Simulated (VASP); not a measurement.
# NbC (Niobocarbide) (Fm-3m) in VASP: further runs, part 2 of 2

VASP 6.6.1. The steps go on from the part before.

## (3) Relaxation of cell and atoms, BLYP+D3(BJ)

This run uses another cell than the first one, of 11.16 Å³/atom, 1.009 times its volume.

Contents of INCAR:

```
SYSTEM = NbC
PREC = Accurate ; ENCUT = 600
EDIFF = 1E-6 ; ISMEAR = 0
SIGMA = 0.1 ; LREAL = .False.
LASPH = .True. ; NELM = 80
ALGO = Normal ; ISIF = 3
LWAVE = .False. ; LCHARG = .False.
GGA = B5 ; ALDAX = 1.0
AGGAX = 1.0 ; AGGAC = 1.0
ALDAC = 0.0 ; IVDW = 12
VDW_S6 = 1.0 ; VDW_S8 = 2.6996
VDW_A1 = 0.4298 ; VDW_A2 = 4.2359
IBRION = 2 ; NSW = 80
EDIFFG = -0.005
```

Contents of KPOINTS:

```
regular mesh
0
Gamma
  14 14 14
  0 0 0
```

Contents of POSCAR:

```
NbC
1.0
    0.0000000000      2.2345500000      2.2345500000
    2.2345500000      0.0000000000      2.2345500000
    2.2345500000      2.2345500000      0.0000000000
Nb C
1 1
Direct
    0.0000000000      0.0000000000      0.0000000000
    0.5000000000      0.5000000000      0.5000000000
```

Potentials or basis: VASP PAW PBE potentials, release 64 (Nb_sv, C).

Command:

```bash
> cat potpaw_PBE.64/Nb_sv/POTCAR potpaw_PBE.64/C/POTCAR > POTCAR
> mpirun -np 1 vasp_std > vasp.out
```

OUTCAR:

```text
SYSTEM = NbC
   PREC = Accurate
   ENCUT = 600
   EDIFF = 1E-6
   ISMEAR = 0
   LREAL = .False.
   LASPH = .True.
   NELM = 80
   ISIF = 3
   GGA = B5
   IVDW = 12
   IBRION = 2
   NSW = 80
   EDIFFG = -0.005
 IVDW          = 12

 ion  position               nearest neighbor table
   1  0.000  0.000  0.000-   2 2.23   2 2.23   2 2.23   2 2.23   2 2.23   2 2.23
   2  0.500  0.500  0.500-   1 2.23   1 2.23   1 2.23   1 2.23   1 2.23   1 2.23

  LATTYP: Found a face centered cubic cell.
 ALAT       =     4.4691000000

  Lattice vectors:

 A1 = (   0.0000000000,   2.2345500000,   2.2345500000)
 A2 = (   2.2345500000,   0.0000000000,   2.2345500000)
 A3 = (   2.2345500000,   2.2345500000,   0.0000000000)

Analysis of symmetry for initial positions (statically):
=====================================================================
 Subroutine PRICEL returns:
 Original cell was already a primitive cell.

 Routine SETGRP: Setting up the symmetry group for a
 face centered cubic supercell.

[... 256 lines left out ...]
  energy without entropy =      -18.41251766  energy(sigma->0) =      -18.41441311

 E-fermi :  13.2936     XC(G=0): -12.4445

 val. band max:       13.2884757047   @ k =   0.0714   0.0000   0.0000
 cond. band min:      13.3103452635   @ k =  -0.2143   0.2143   0.0714
 fundamental gap:      0.0218695588
 Fermi energy:        13.2935970294

 k-point     1 :       0.0000    0.0000    0.0000
  band No.  band energies     occupation
      1     -42.4673      2.00000
      2     -18.2696      2.00000
      3     -18.2696      2.00000
      4     -18.2696      2.00000
      5      -0.1414      2.00000
      6      11.9213      2.00000
      7      11.9213      2.00000
      8      11.9213      2.00000
      9      12.9402      2.00000
     10      12.9402      2.00000
     11      12.9402      2.00000
     12      13.5754      0.00007
[... 331 lines left out ...]
 k-point    24 :       0.2857    0.1429    0.0000
  band No.  band energies     occupation
      1     -42.4015      2.00000
      2     -18.6955      2.00000
      3     -18.3752      2.00000
      4     -18.3606      2.00000
      5       1.3317      2.00000
      6       8.0178      2.00000
      7       9.6064      2.00000
      8      10.1664      2.00000
      9      12.1136      2.00000
     10      14.3483      0.00000
     11      15.3767      0.00000
     12      16.8580      0.00000

 [... further k-points ...]

------------------------ aborting loop because EDIFF is reached ----------------------------------------

 Edisp (eV)   -2.26214

 E8    (eV) :    -1.6712
[... 25 lines left out ...]
  FREE ENERGIE OF THE ION-ELECTRON SYSTEM (eV)
  ---------------------------------------------------
  free  energy   TOTEN  =       -20.6784491450 eV

  energy  without entropy=      -20.6746582438  energy(sigma->0) =      -20.67655369

 reached required accuracy - stopping structural energy minimisation
```

Wall time 2 min (1 thread of Intel Xeon 6975P-C, shared host); peak memory 0.2 GiB.

Results:

| Property | Result |
| --- | --- |
| Free energy | -20.6784 eV |
| Relaxed volume | 11.06 Å³/atom |
| Relaxed cell | a = 3.150 Å, b = 3.150 Å, c = 3.150 Å, α = 60.00°, β = 60.00°, γ = 60.00° |
| Space group after relaxing (to 0.05 Å) | Fm-3m (No. 225) |
| Energy gained by relaxing | 0.9 meV/atom |
| Ionic steps | 3 |
| Pressure after relaxing | 0.0 GPa |
| Dispersion energy per atom | -1.131 eV |

The path:
```csv
step,energy change (eV),largest force (eV/Å),pressure (GPa),volume (Å³)
1,0.0000,0.0000,-2.80,22.32
2,0.0061,0.0000,6.12,21.69
3,-0.0018,0.0000,-0.01,22.11
```

Final structure:
```
Nb C
1.0
     0.00000    2.22772    2.22772
     2.22772    0.00000    2.22772
     2.22772    2.22772    0.00000
Nb C
1 1
Direct
  0.00000 0.00000 0.00000
  0.50000 0.50000 0.50000
```

Caveat: the PAW data sets were made with another functional, which shifts forces and pressure a little; pairwise dispersion overbinds metals, which lowers pressure and volume.
